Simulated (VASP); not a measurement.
Runs of VASP 6.6.1 on FeAgS2. Symmetry: I-42d, No. 122, tetragonal system. The conventional cell has a = 5.437 Å, b = 5.437 Å, c = 10.848 Å, α = 90.00°, β = 90.00°, γ = 90.00°. Around Fe (site symmetry -4) lie 4 S at 2.25 Å. Around Ag (site symmetry -4) lie 4 S at 2.47 Å. Around S (site symmetry 2) lie 2 Fe at 2.25 Å and 2 Ag at 2.47 Å. 

| spin | fixed moment (μB) | further INCAR settings | gap on the mesh (eV) | pressure (GPa) | moment (μB) | largest force (eV/Å) |
| --- | --- | --- | --- | --- | --- | --- |
| collinear, ferromagnetic start | - | ALGO = Normal; EDIFF = 1e-06 | 1.05 | 1.2 | 0.00 | 0.02 |
| off | - | ALGO = Normal; EDIFF = 1e-06 | none | -7.5 | - | (b) |
| collinear, ferromagnetic start | - | ALGO = All; EDIFF = 1e-06; ISYM = 0 | 1.05 | 1.2 | 0.00 | 0.02 |
| collinear, ferromagnetic start | 5 | ALGO = Normal; EDIFF = 1e-06 | - | -0.1 | 5.00 | (a) |

Alike in all rows: task single point; level PBEsol+U; potentials or basis VASP PAW PBE potentials, release 64 (Fe, Ag, S); Fe d U = 4 eV; cell as given; k mesh 5 × 5 × 6; cutoff (eV) 450; smearing gaussian 0.05 eV.

Task: Estimate the missing entries.

Result: (a) 0.13; (b) 1.15.

Caveats: the PAW data sets were made with another functional, which shifts forces and pressure a little; an odd mesh through Γ misses points on the zone boundary, where band edges often lie (some runs); U without spin polarisation on a metal has little footing (some runs); the total moment is fixed, so each spin has its own Fermi level (some runs).

A k mesh can miss the band edges, and the runs leave out spin-orbit coupling on Ag.

A gap of «none» marks a metal or a gap under the smearing width.

Timing: 4 timed runs behind this (PBEsol+U single point; inputs of 8 atoms) took 5.6 to 11 min of wall time each, on one MPI rank of Intel Xeon 6975P-C (Granite Rapids). Launch command: `mpirun -np 1 vasp_std > vasp.out`. The hosts were shared with other jobs, which can slow a run.
